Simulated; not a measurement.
MoS2:

```
Mo S
1.0
     3.16900    0.00000    0.00000
    -1.58450    2.74443    0.00000
     0.00000    0.00000   12.32400
Mo S
2 4
Direct
  0.66667 0.33333 0.75000
  0.33333 0.66667 0.25000
  0.66667 0.33333 0.37700
  0.33333 0.66667 0.87700
  0.66667 0.33333 0.12300
  0.33333 0.66667 0.62300
```

Base run:

- Program: an electronic-structure code
- Functional: PBE
- Potentials or basis: all-electron LAPW, scalar-relativistic
- Cutoff: 241 eV (chosen from the basis error)
- Basis error allowed: 0.002 eV/atom
- k mesh: 10 × 10 × 3
- Occupations: fermi-dirac, width 0.05 eV
- Spin: no spin polarisation

Its results: band gap on the k mesh 0.93 eV, indirect (least direct gap 1.87 eV); pressure 2.0 GPa; largest force 0.064 eV/Å.

Question: The run is repeated on the same cell with these changes: functional from PBE to r2SCAN. What comes out?

Answer: Band gap on the k mesh 1.03 eV, indirect (least direct gap 1.98 eV); pressure 0.8 GPa; largest force 0.243 eV/Å.

r2SCAN gives the wider gap, since meta-GGAs in the generalised Kohn-Sham scheme recover part of the derivative discontinuity.

Caveats: this functional lacks dispersion, which binds the layers, so the pressure and a relaxed spacing across them are unreliable (some runs).

A k mesh can miss the band edges.

Wall times with 6 atoms in the input: PBE band structure, 18 s; r2SCAN band structure, 24 s. They ran on 4 threads of Intel Xeon Platinum 8259CL (Skylake/Cascade Lake). This isn't a like-for-like benchmark. The hosts were shared with other jobs. The program was a development build.
